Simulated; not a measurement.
# TaSe2 under changes of volume

One of the cells (23.469 Å³/atom); the others are scaled copies at fixed shape and fractional positions:

```
Ta Se
1.0
     3.50985    0.00000    0.00000
    -1.75492    3.03962    0.00000
     0.00000    0.00000    6.59960
Ta Se
1 2
Direct
  0.00000 0.00000 0.00000
  0.33333 0.66667 0.24661
  0.66667 0.33333 0.75339
```

The cell is a database's computed one.

- Program: an electronic-structure code
- Functional: revPBE
- Potentials or basis: built-in PAW
- Cutoff: 420 eV (not typed: the program's choice for these potentials)
- k mesh: 9 × 9 × 4
- Occupations: fermi-dirac, width 0.05 eV
- Spin: no spin polarisation

| volume (Å³/atom) | energy over the lowest point (meV/atom) | pressure (GPa) | largest force (eV/Å) |
| --- | --- | --- | --- |
| 22.061 | 61.78 | 10.4 | 1.362 |
| 22.531 | 35.59 | 7.6 | 1.004 |
| 23.000 | 17.03 | 5.1 | 0.673 |
| 23.469 | ? | ? | ? |
| 23.939 | 0.00 | 0.9 | 0.083 |
| 24.408 | 0.26 | -1.0 | 0.180 |
| 24.878 | 5.61 | -2.6 | 0.424 |

What does the run at 23.469 Å³/atom give?

Energy over the lowest point 5.39 meV/atom; pressure 2.9 GPa; largest force 0.367 eV/Å.

Worked out: A Birch-Murnaghan fit of order 3 (a polynomial in V^(-2/3)) to the other rows has its minimum at 24.15 Å³/atom with B0 = V·E''(V) = 95 GPa and B' = 4.1 at fixed shape and positions, which overstates the stiffness. It gives 5.41 meV/atom at 23.469 Å³/atom, against the run's 5.39, and -dE/dV = 2.9 GPa, against 2.9.

Energies are extrapolated to zero smearing.

Caveats: this functional lacks dispersion, which binds the layers, so the pressure and a relaxed spacing across them are unreliable; the PAW data sets come from PBE, with cores solved anew for the run's functional, which leaves a small shift of forces and pressure; forces of over 1 eV/Å show positions far from the minimum, so gaps and moduli don't describe the material at rest (some runs).

Run times: 7 timed runs behind this (revPBE single point; inputs of 3 atoms) needed 1.3 to 1.8 s of wall time each (median 1.7 s), on 2 threads of Intel Xeon Platinum 8581C (Emerald Rapids). Launch command: `dft run input.yaml --threads 2 --pin off --max-ram 5120MiB --backend cpu --events-out ev --progress --plain --runs-dir out`. The hosts were shared, and the program was a development build.
